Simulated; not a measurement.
A plane-wave DFT run (scalar-relativistic PAW potentials unless the input names others): input and command.

```yaml
crystal:
  lattice:
    - [3.4104495, 0.0, 0.0]
    - [0.0, 3.4104495, 0.0]
    - [0.0, 0.0, 6.1566039]
  atoms:
    - { symbol: Zr, position: [0.0, 0.5, 0.1395484831] }
    - { symbol: Zr, position: [0.5, 0.0, 0.8604515169] }
    - { symbol: S, position: [0.0, 0.5, 0.714373715] }
    - { symbol: S, position: [0.5, 0.0, 0.285626285] }
basis:
  ecutwfc: 420
kpoints:
  mp_grid: { grid: [12, 12, 8] }
hamiltonian:
  xc: pbe
  pseudopotentials: { kind: nc }
scf:
  occupations: { method: gaussian, width: 0.1 }
  max_iter: 75
output:
  forces: true
  eigenvalues: true
  stress: true
magnetization:
  spin_polarized: true
  spin_orbit: true
```

```bash
dft run input.yaml --threads 1 --pin off --max-ram 1331MiB --backend cpu --events-out ev --progress --plain --runs-dir out
```

Q: What will the program do with this input?

A: The program refuses it, because of spin-orbit coupling on scalar files and without noncollinear: true (magnetization: not typed → {"spin_polarized": true, "spin_orbit": true}; hamiltonian.pseudopotentials: not typed → {"kind": "nc"}). Without those keys it is accepted.

Abridged log:
```
Error: 2 input errors — fix all and re-run
  1. inconsistent input (magnetization.spin_orbit, magnetization.noncollinear): true requires noncollinear: true — spin–orbit coupling acts on 2-spinor wavefunctions; set both flags
  2. inconsistent input (magnetization.spin_orbit, hamiltonian.pseudopotentials.kind): true requires a fully-relativistic hamiltonian.pseudopotentials.kind (nc_fr or paw_fr), or kind: all_electron without datasets and paw, which then solves Dirac's equation on LAPW. paw_fr resolves this project's PAW files (source: dft) by j as it reads them
```